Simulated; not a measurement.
# Trial inputs on Sc₃InN

All trials start from this input:

```yaml
crystal:
  lattice:
    - [4.4482, 0.0, 0.0]
    - [0.0, 4.4482, 0.0]
    - [0.0, 0.0, 4.4482]
  atoms:
    - { symbol: Sc, position: [0.5, 0.5, 0.0] }
    - { symbol: Sc, position: [0.0, 0.5, 0.5] }
    - { symbol: Sc, position: [0.5, 0.0, 0.5] }
    - { symbol: In, position: [0.0, 0.0, 0.0] }
    - { symbol: "N", position: [0.5, 0.5, 0.5] }
basis:
  ecutwfc: 420
kpoints:
  mp_grid: { grid: [4, 4, 4] }
hamiltonian:
  xc: pbe
scf:
  occupations: { method: gaussian, width: 0.1 }
output:
  forces: true
  stress: true
  eigenvalues: true
```

Command:

```bash
dft run input.yaml --threads 1 --pin off --max-ram 1331MiB --backend cpu --events-out ev --progress --plain --runs-dir out
```

The run converges in 6 SCF iterations on 10 irreducible k-points: pressure 1.65 GPa, no gap.

These settings were drawn at random to show what each does; none of the numbers is a converged property of the crystal. Each trial's input is given as a difference from the reference's; energies are extrapolated to zero smearing where there is one, and pressure is positive in compression.

Problem. Trial 1:

```diff
 scf:
-  occupations: { method: gaussian, width: 0.1 }
+  occupations: { method: fermi_dirac, width: -0.1 }
+  max_iter: 89
```

How does this run end?

Solution. The program refuses the input:

```text
Error: invalid value for `scf.occupations.width`: must be finite and ≥ 0; got -0.1 eV
```

Problem. Trial 2:

```diff
 basis:
-  ecutwfc: 420
+  ecutwfc: high
 hamiltonian:
-  xc: pbe
+  xc: revpbe
+  hubbard: { sites: [{ species: "N", l: p, u_eff: 3.0, u: 4.0 }] }
 scf:
-  occupations: { method: gaussian, width: 0.1 }
+  occupations: { method: cold, width: 0.018 }
+  convergence: { dr2_threshold: "1e-13 eV" }
+  max_iter: 94
+magnetization:
+  spin_polarized: true
+  initial_magnetization: 0.0
```

What happens?

Solution. The program refuses the input:

```text
Error: YAML parse error: error: line 13 column 12: expected `<number> [<unit>]`, got `high`
```